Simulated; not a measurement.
# BeTe: equation of state with r2SCAN

BeTe:

```
Te Be
1.0
     0.00000    2.77000    2.77000
     2.77000    0.00000    2.77000
     2.77000    2.77000    0.00000
Te Be
1 1
Direct
  0.75000 0.75000 0.75000
  0.00000 0.00000 0.00000
```

* Program: an electronic-structure code
* Task: equation of state
* Functional: r2SCAN
* Potentials or basis: all-electron LAPW, scalar-relativistic
* Basis error allowed: 0.001 eV/atom
* k mesh: 8 × 8 × 8
* Occupations: fermi-dirac, width 0.05 eV
* Spin: no spin polarisation

| Property | Result |
| --- | --- |
| Equilibrium volume | 22.64 Å³/atom (rough: see the caveat) |
| Bulk modulus | 59 GPa (rough) |

Energy against volume, from the lowest point:
```tsv
volume (Å³/atom)	energy (meV/atom)
19.979	70.86
20.404	48.31
20.829	30.60
21.254	17.29
21.679	7.99
22.104	2.34
22.529	0.00
```

All runs of the series together: 55 s on 1 thread of Intel(R) Xeon(R) Platinum 8375C CPU @ 2.90GHz (Ice Lake), on a shared host.

Caveat: the minimum lies near or beyond the end of the volumes run. Spin-orbit coupling is left out, which matters for the levels of Te.
